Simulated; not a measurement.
## SiO2: 17O nuclear quadrupole resonance

Cell: a computed structure from the Materials Project (it need not be an observed phase).

Space group P2_12_12_1 (No. 19); a = 6.8759, b = 7.0117, c = 7.0126 Å.

| site | Wyckoff | site symmetry | x | y | z |
| --- | --- | --- | --- | --- | --- |
| Si1 | 4a | 1 | 0.7507 | 0.7436 | 0.6951 |
| Si2 | 4a | 1 | 0.0077 | 0.5551 | 0.9956 |
| O9 | 4a | 1 | 0.0587 | 0.1800 | 0.6863 |
| O11 | 4a | 1 | 0.5754 | 0.8037 | 0.8357 |
| O12 | 4a | 1 | 0.6897 | 0.0791 | 0.0605 |
| O15 | 4a | 1 | 0.1769 | 0.9303 | 0.4362 |

One atom of each set is listed.

Level of theory: DFT, r2SCAN, plane waves and PAW (field gradients read without the response of the frozen cores, which leaves them typically 4 to 6 % off), scalar-relativistic, 500 eV cutoff, Γ-centred 4×4×4 k-points, Fermi–Dirac smearing 0.02 eV.

17O: I = 5/2, Q = -25.58 mb (year-2017 value). Static lattice, zero field.

**Question.** Predict the zero-field 17O lines of each site.

**Answer.** For I = 5/2 and η = 0 the lines are 3|C_Q|/20 and twice that; η pulls their ratio below 2.

| site | atoms | V_zz (10²¹ V/m²) | C_Q (MHz) | η | line frequencies (MHz) |
| --- | --- | --- | --- | --- | --- |
| O9 | 4 | 9.32 | -5.77 | 0.19 | 0.900, 1.72 |
| O11 | 4 | 9.50 | -5.88 | 0.15 | 0.903, 1.76 |
| O12 | 4 | 9.32 | -5.77 | 0.18 | 0.895, 1.72 |
| O15 | 4 | 9.53 | -5.89 | 0.16 | 0.908, 1.76 |

At O9, O11, O12 and O15 V_zz runs parallel to the line that joins its two neighbours (within 1°) in each case.

Time and hardware: the run behind this (24 atoms in its input) took 54 s on one thread of AMD EPYC 9R45 (Zen 5), with a peak memory of 1.5 GiB. Launch command: `dft run input.yaml --threads 1 --pin off --max-ram 3072MiB --backend cpu --events-out ev --progress --plain --runs-dir out`. The host was shared, so the time is rough. The program was a development build.
